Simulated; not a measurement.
Si2W:

```xyz
3
Lattice="-1.6069 1.6069 3.9150 1.6069 -1.6069 3.9150 1.6069 1.6069 -3.9150" Properties=species:S:1:pos:R:3 pbc="T T T"
W     0.0000    0.0000    0.0000
Si    0.0000    0.0000    5.2092
Si    0.0000    0.0000    2.6207
```

Base run:

| Item | Value |
| --- | --- |
| Program | unnamed code |
| Functional | r2SCAN |
| Potentials or basis | all-electron LAPW, scalar-relativistic |
| Cutoff | 218 eV (chosen from the basis error) |
| Basis error allowed | 0.002 eV/atom |
| k mesh | 12 × 12 × 12 |
| Occupations | fermi-dirac, width 0.05 eV |
| Spin | no spin polarisation |

Its results: pressure -1.3 GPa; largest force 0.024 eV/Å.

Q: The run is repeated on the same cell with these changes: functional from r2SCAN to PBE. What comes out?

A: Pressure 3.3 GPa; largest force 0.073 eV/Å.

Wall-clock times with 3 atoms in the input: PBE band structure, 37 s; r2SCAN band structure, 44 s. They ran on 2 threads of Arm Neoverse V1. Each time covers all that its run computed. The hosts were shared with other jobs. The program was a development build.
